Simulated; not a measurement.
**YHSe (P-6m2), an elastic constant from a strain scan**

Level of theory: DFT PBE, scalar-relativistic, plane waves, PAW. The runs took a 420 eV cutoff, a Γ-centred 9×9×8 mesh and Gaussian smearing (0.05 eV). No spin polarisation. Energies are free energies at this smearing, counted from the undisturbed cell; pressure is positive in compression.

The starting cell (as given, not relaxed at this level; it stands at 0.2 GPa, and it needn't be the usual structure):

```
Y H Se
1.0
     3.84093    0.00000    0.00000
    -1.92047    3.32634    0.00000
     0.00000    0.00000    3.91555
Y H Se
1 1 1
Direct
  0.00000 0.00000 0.00000
  0.33333 0.66667 0.00000
  0.66667 0.33333 0.50000
```

The cell is strained by ε times the Voigt pattern (1, 0, 0, 0, 0, 0) (xx, yy, zz, yz, xz, xy; engineering shear) with fractional coordinates fixed. The cell holds 3 atoms in V0 = 50.03 Å³. The stress column is τ = (1/V0) dE/dε, got from the stress tensor σ (compression positive) at each point as −det(1 + εP) σ : P(1 + εP)⁻¹, with P the pattern as a tensor.

```csv
ε,ΔE (meV/atom),τ (GPa)
-0.0200,4.118,-3.840
-0.0150,2.370,-2.882
-0.0100,1.111,-1.957
-0.0050,0.328,-1.063
0.0000,0.000,-0.200
0.0050,0.115,0.633
0.0100,0.654,1.437
0.0150,1.606,2.213
0.0175,2.231,2.591
0.0200,?,?
```

Problem. Which combination of elastic constants does this scan measure, and how large is it?

Solution. For small ε, τ = τ0 + Kε with K = pᵀCp, which for this pattern is C11 in the Cartesian frame shown. The parabola through τ at ε = -0.0050, 0 and 0.0050 has slope K = 170 GPa at zero. The energies per cell, E = NΔE, of the same two points give K = 2[E(ε₊)/ε₊ − E(ε₋)/ε₋]/[(ε₊ − ε₋)V0] = 170 GPa, in agreement. These are clamped-ion values.

Problem. Predict the withheld row at ε = 0.0200 from the harmonic law, and compare.

Solution. ΔE = V0(τ0 ε + Kε²/2)/N = 3.114 meV/atom and τ = 3.19 GPa. The calculation gives 2.954 meV/atom and 2.96 GPa: the energy lies 5 % below the harmonic value, as bonds soften when stretched.

Forces appear on the atoms along this scan, and letting them relax would lower the energy and soften the response.

Cost: 10 of the runs behind this (PBE single point; inputs of 3 atoms) needed 2.6 to 6.7 s of wall time each (median 4.8 s), on one thread (processor not recorded). The program was a development build.
